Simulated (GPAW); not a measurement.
# PtSeS in GPAW: convergence with bands over the usual count

Input of the first run (bands over the usual count 0.72); the others differ in this setting and in those tied to it:

Contents of run.py:

```python
from ase import Atoms
from ase.dft.bandgap import bandgap
from ase.io import write
from ase.units import GPa
from gpaw import GPAW, PW

atoms = Atoms(['Pt', 'Se', 'S'],
              cell=[[3.6824833998, 0.0, 0.0],
                    [-1.8412416999, 3.1891241733, 0.0],
                    [0.0, 0.0, 5.42638]],
              scaled_positions=[[0.3333333333, 0.6666666667, 0.008069],
                                [0.0, 0.0, 0.76167],
                                [0.6666666667, 0.3333333333, 0.230261]],
              pbc=True)

calc = GPAW(mode=PW(600),
            xc='PBE',
            kpts={'size': (6, 6, 4), 'gamma': True},
            occupations={'name': 'fermi-dirac', 'width': 0.05},
            nbands=19,
            convergence={'density': 1e-05, 'energy': 1e-05},
            maxiter=100,
            txt='gpaw.txt')
atoms.calc = calc
energy = atoms.get_potential_energy()
forces = atoms.get_forces()
stress = atoms.get_stress()
calc.write('gs.gpw')
write('result.traj', atoms)
print(f'Energy: {energy:.6f} eV')
print('Forces (eV/A):')
print(forces.round(4))
print('Stress (GPa):', (stress / GPa).round(3))
print('Fermi level:', round(calc.get_fermi_level(), 4), 'eV')
print(f'Gap: {bandgap(calc)[0]:.4f} eV, direct: {bandgap(calc, direct=True)[0]:.4f} eV')
```

Potentials or basis: GPAW PAW data sets (gpaw-data 1.2.1), pw.

Run with:

```bash
$ OMP_NUM_THREADS=1 python run.py
```

The cell comes from a database or a generator and needn't be the stable form of this composition.

Hardware: 1 thread of Intel(R) Xeon(R) Platinum 8488C (Sapphire Rapids), on a shared host.

```csv
bands over the usual count,"energy less the tightest run, at zero smearing (meV/atom)",SCF cycles,CPU time (s),peak memory (GiB)
0.72,0.00,11,13,0.17
0.8,0.00,11,15,0.18
0.9,0.00,11,16,0.18
1,0.00,11,19,0.18
1.3,0.00,11,23,0.19
1.7,0.00,11,31,0.2
2.5,0.00,12,43,0.21
```

Against the tightest run, the energy stays within 1 meV/atom from 0.72 on. The tightest run that finished is the yardstick and may itself not be fully converged.

Caveat, for the tightest run too: spin-orbit coupling is left out, which moves the levels of the heavy elements; this functional lacks dispersion, which binds the layers, so the pressure and a relaxed spacing across them are unreliable.
